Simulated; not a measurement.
## What moves the field gradients of ZrO₂?

Cell of run 1: a refined structure from the COD, atoms as given.

Space group P2_1/c (No. 14); a = 5.1477, b = 5.2096, c = 5.3164 Å, β = 99.21°.

```csv
site,Wyckoff,site symmetry,x,y,z
Zr,4e,1,0.2753,0.0399,0.2091
O5,4e,1,0.0680,0.3290,0.3420
O9,4e,1,0.4490,0.7599,0.4780
```

One atom of each set is listed.

Relaxed positions (PBE, cell held):

Zr (0.2766, 0.0422, 0.2097)
O5 (0.0710, 0.3372, 0.3405)
O9 (0.4480, 0.7578, 0.4792)

All runs are DFT with the program (plane waves and PAW, scalar-relativistic unless spin–orbit coupling is named, Γ-centred meshes, Fermi–Dirac smearing where given) in this cell.

Run 1: PBE, gradients read without the response of the cores, atoms as given; 420 eV, 5×5×5 k-points, smearing 0.02 eV.
Run 2: PBE, gradients read without the response of the cores, atoms relaxed; 420 eV, 5×5×5 k-points, smearing 0.02 eV.
Run 3: r2SCAN, gradients read without the response of the cores, at the relaxed atoms; 500 eV, 5×5×5 k-points, smearing 0.02 eV.

| run | Zr V_zz (η) | O5 V_zz (η) | O9 V_zz (η) |
| --- | --- | --- | --- |
| 1 | 5.64 (0.34) | 1.23 (0.56) | 1.04 (0.75) |
| 2 | ? | ? | ? |
| 3 | 5.50 (0.12) | 1.08 (0.87) | 1.16 (0.82) |

V_zz in 10²¹ V/m².

Question: Estimate the row of run 2.

Answer: Zr: 5.48 (0.12); O5: 1.11 (0.81); O9: 1.12 (0.80). It lies nearest to run 3, from whose tensors on these sites it differs by 0.09 at most (largest principal value of the difference, on O9). Taken one at a time, the positions of the atoms (as given or relaxed) move the tensors on these sites by up to 0.81 (largest principal value of the change, on Zr), the functional (r2SCAN with its higher cutoff) by 0.09 (O9).

Without spin–orbit coupling (the program notes it for Zr) the gradients can shift by some per cent, and by up to a factor of two, as the program warns. In run 1 the atoms aren't at the calculated equilibrium (largest force 0.27 eV/Å).

Run times: 3 timed runs behind this (inputs of 12 atoms) needed 11 to 53 s of wall time each, on one thread of Intel Xeon 6975P-C (Granite Rapids). Launch command: `dft run input.yaml --threads 1 --pin off --max-ram 3072MiB --backend cpu --events-out ev --progress --plain --runs-dir out`. The hosts were shared with other jobs. The program was a development build.
